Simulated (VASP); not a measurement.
The system is CsMg3.

```
Cs Mg
1.0
     3.75260    0.00000    0.00000
     0.00000    4.90076    0.00000
     0.00000    0.00000    8.43452
Cs Mg
1 3
Direct
  0.50000 0.00000 0.13759
  0.50000 0.50000 0.74904
  0.00000 0.50000 0.44918
  0.00000 0.00000 0.66419
```

The cell comes from a database or a generator and needn't be the stable form of this composition.

* Program: VASP 6.6.1
* Task: relaxation of cell and atoms
* Functional: BLYP
* Potentials or basis: VASP PAW PBE potentials, release 64 (Cs_sv, Mg)
* Cutoff: 600 eV
* k mesh: 5 × 5 × 3
* Occupations: fermi-dirac, width 0.05 eV
* Spin: no spin polarisation

At the start: pressure 0.9 GPa; volume 38.78 Å³/atom.

Q: How do energy, volume and symmetry change on relaxing?

A: Over 8 steps the energy falls by 12.8 meV/atom and the volume is 42.08 Å³/atom (+8.5 %); space group Pmm2 (No. 25, to 0.05 Å).

The path:
```tsv
step	energy change (eV)	largest force (eV/Å)	pressure (GPa)	volume (Å³)
1	0.0000	0.0980	0.90	155.12
2	-0.0270	0.1176	0.45	160.03
3	-0.0386	0.1527	-0.03	166.43
4	-0.0415	0.1378	-0.03	166.70
5	-0.0484	0.0842	-0.04	167.48
6	-0.0485	0.0847	-0.01	169.01
7	-0.0513	0.0217	-0.03	168.19
8	-0.0513	0.0185	-0.03	168.31
```

Final structure:
```
Cs Mg
1.0
     3.83219    0.00000    0.00000
     0.00000    5.17105    0.00000
     0.00000    0.00000    8.49331
Cs Mg
1 3
Direct
  0.50000 0.00000 0.13704
  0.50000 0.50000 0.73984
  0.00000 0.50000 0.45520
  0.00000 0.00000 0.66792
```

Caveat: the PAW data sets were made with another functional, which shifts forces and pressure a little.

The BLYP cell relaxation behind this (4 atoms in its input) took 3.5 min of wall time on one MPI rank of Intel Xeon 6975P-C (Granite Rapids). The command was `mpirun -np 1 vasp_std > vasp.out`. The host was shared with other jobs.
